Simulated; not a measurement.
A relaxation computed with an electronic-structure code, from input to last step.

```yaml
crystal:
  lattice:
    - [12.0, 0.0, 0.0]
    - [0.0, 11.2, 0.0]
    - [0.0, 0.0, 11.6]
  atoms:
    - { symbol: H, position: [0.6265745964, 0.5887980847, 0.4245489628] }
    - { symbol: H, position: [0.3734254036, 0.5887980847, 0.5754510372] }
    - { symbol: S, position: [0.5, 0.477730653, 0.5] }
    - { symbol: O, position: [0.5488509301, 0.5613554218, 0.4052636811] }
    - { symbol: O, position: [0.4511490699, 0.5613554218, 0.5947363189] }
    - { symbol: O, position: [0.4122091314, 0.4112019153, 0.4437656274] }
    - { symbol: O, position: [0.5877908686, 0.4112019153, 0.5562343726] }
basis:
  ecutwfc: 420
kpoints:
  mp_grid: { grid: [1, 1, 1] }
hamiltonian:
  xc: pbe
  dispersion: d3bj
scf:
  occupations: { method: gaussian, width: 0.01 }
output:
  forces: true
  eigenvalues: true
relax:
  adjacent_minimum: "off"
  f_tol: 0.01
  max_steps: 60
```

```bash
dft run input.yaml --threads 2 --pin off --max-ram 5120MiB --backend cpu --events-out ev --progress --plain --runs-dir out
```

Method: DFT PBE+D3(BJ), scalar-relativistic, plane waves, PAW.

Of 8 frames 8 are shown, positions in Å and forces in eV/Å; the SCF threshold varies from step to step.

```xyz
7
Lattice="12.0000 0.0000 0.0000 0.0000 11.2000 0.0000 0.0000 0.0000 11.6000" Properties=species:S:1:pos:R:3:forces:R:3 pbc="T T T" step=1 free_energy_over_end_meV_per_atom=28.93
H     7.5189    6.5945    4.9248   -1.1900   -0.4560   -0.1140
H     4.4811    6.5945    6.6752    1.1900   -0.4560    0.1140
S     6.0000    5.3506    5.8000    0.0000   -3.8660    0.0000
O     6.5862    6.2872    4.7011    1.5800    1.5160   -0.6790
O     5.4138    6.2872    6.8989   -1.5800    1.5160    0.6790
O     4.9465    4.6055    5.1477    0.0760    0.8730    0.1680
O     7.0535    4.6055    6.4523   -0.0760    0.8730   -0.1680
7
Lattice="12.0000 0.0000 0.0000 0.0000 11.2000 0.0000 0.0000 0.0000 11.6000" Properties=species:S:1:pos:R:3:forces:R:3 pbc="T T T" step=2 free_energy_over_end_meV_per_atom=13.67
H     7.4960    6.5954    4.9393   -0.4060   -0.1890    0.0280
H     4.5040    6.5954    6.6607    0.4060   -0.1890   -0.0280
S     6.0000    5.3345    5.8000    0.0000   -2.8150    0.0000
O     6.5871    6.2944    4.7021    0.6860    0.9260   -0.5900
O     5.4129    6.2944    6.8979   -0.6860    0.9260    0.5900
O     4.9410    4.6055    5.1478    0.0290    0.6710    0.1150
O     7.0590    4.6055    6.4522   -0.0290    0.6710   -0.1150
7
Lattice="12.0000 0.0000 0.0000 0.0000 11.2000 0.0000 0.0000 0.0000 11.6000" Properties=species:S:1:pos:R:3:forces:R:3 pbc="T T T" step=3 free_energy_over_end_meV_per_atom=1.39
H     7.4758    6.6007    4.9650    0.1120   -0.0060    0.1230
H     4.5242    6.6007    6.6350   -0.1120   -0.0060   -0.1230
S     6.0000    5.2954    5.8000    0.0000   -0.2260    0.0000
O     6.5861    6.3093    4.6970   -0.1360   -0.0150   -0.1740
O     5.4139    6.3093    6.9030    0.1360   -0.0150    0.1740
O     4.9260    4.6048    5.1549   -0.2020    0.1350   -0.0950
O     7.0740    4.6048    6.4451    0.2020    0.1350    0.0950
7
Lattice="12.0000 0.0000 0.0000 0.0000 11.2000 0.0000 0.0000 0.0000 11.6000" Properties=species:S:1:pos:R:3:forces:R:3 pbc="T T T" step=4 free_energy_over_end_meV_per_atom=0.35
H     7.4707    6.5958    4.9783    0.0690    0.0090    0.0560
H     4.5293    6.5958    6.6217   -0.0690    0.0090   -0.0560
S     6.0000    5.2908    5.8000    0.0000   -0.0900    0.0000
O     6.5825    6.3105    4.6941   -0.0780   -0.0850   -0.0660
O     5.4175    6.3105    6.9059    0.0780   -0.0850    0.0660
O     4.9143    4.6108    5.1569    0.0020    0.1220    0.0180
O     7.0857    4.6108    6.4431   -0.0020    0.1220   -0.0180
7
Lattice="12.0000 0.0000 0.0000 0.0000 11.2000 0.0000 0.0000 0.0000 11.6000" Properties=species:S:1:pos:R:3:forces:R:3 pbc="T T T" step=5 free_energy_over_end_meV_per_atom=0.04
H     7.4711    6.5872    4.9852   -0.0200    0.0080   -0.0220
H     4.5289    6.5872    6.6148    0.0200    0.0080    0.0220
S     6.0000    5.2924    5.8000    0.0000    0.1050    0.0000
O     6.5829    6.3062    4.6883    0.0280   -0.0220    0.0360
O     5.4171    6.3062    6.9117   -0.0280   -0.0220   -0.0360
O     4.9087    4.6228    5.1607   -0.0800   -0.0380   -0.0400
O     7.0913    4.6228    6.4393    0.0800   -0.0380    0.0400
7
Lattice="12.0000 0.0000 0.0000 0.0000 11.2000 0.0000 0.0000 0.0000 11.6000" Properties=species:S:1:pos:R:3:forces:R:3 pbc="T T T" step=6 free_energy_over_end_meV_per_atom=0.00
H     7.4719    6.5885    4.9832   -0.0010    0.0040   -0.0030
H     4.5281    6.5885    6.6168    0.0010    0.0040    0.0030
S     6.0000    5.2928    5.8000    0.0000   -0.0190    0.0000
O     6.5843    6.3048    4.6885   -0.0040   -0.0080    0.0100
O     5.4157    6.3048    6.9115    0.0040   -0.0080   -0.0100
O     4.9073    4.6227    5.1593    0.0170    0.0140    0.0100
O     7.0927    4.6227    6.4407   -0.0170    0.0140   -0.0100
7
Lattice="12.0000 0.0000 0.0000 0.0000 11.2000 0.0000 0.0000 0.0000 11.6000" Properties=species:S:1:pos:R:3:forces:R:3 pbc="T T T" step=7 free_energy_over_end_meV_per_atom=0.00
H     7.4719    6.5891    4.9826   -0.0040    0.0010    0.0010
H     4.5281    6.5891    6.6174    0.0040    0.0010   -0.0010
S     6.0000    5.2923    5.8000    0.0000    0.0050    0.0000
O     6.5844    6.3044    4.6885   -0.0050   -0.0090    0.0080
O     5.4156    6.3044    6.9115    0.0050   -0.0090   -0.0080
O     4.9074    4.6229    5.1587    0.0140    0.0050    0.0090
O     7.0926    4.6229    6.4413   -0.0140    0.0050   -0.0090
7
Lattice="12.0000 0.0000 0.0000 0.0000 11.2000 0.0000 0.0000 0.0000 11.6000" Properties=species:S:1:pos:R:3:forces:R:3 pbc="T T T" step=8 free_energy_over_end_meV_per_atom=0.00
H     7.4710    6.5897    4.9832   -0.0010    0.0020    0.0010
H     4.5290    6.5897    6.6168    0.0010    0.0020   -0.0010
S     6.0000    5.2921    5.8000    0.0000    0.0010    0.0000
O     6.5839    6.3042    4.6890    0.0000   -0.0020   -0.0040
O     5.4161    6.3042    6.9110    0.0000   -0.0020    0.0040
O     4.9077    4.6225    5.1589    0.0010    0.0000    0.0020
O     7.0923    4.6225    6.4411   -0.0010    0.0000   -0.0020
```

The run took 25 s on 2 threads of Arm Neoverse V2, on a shared host, peak memory 0.88 GiB.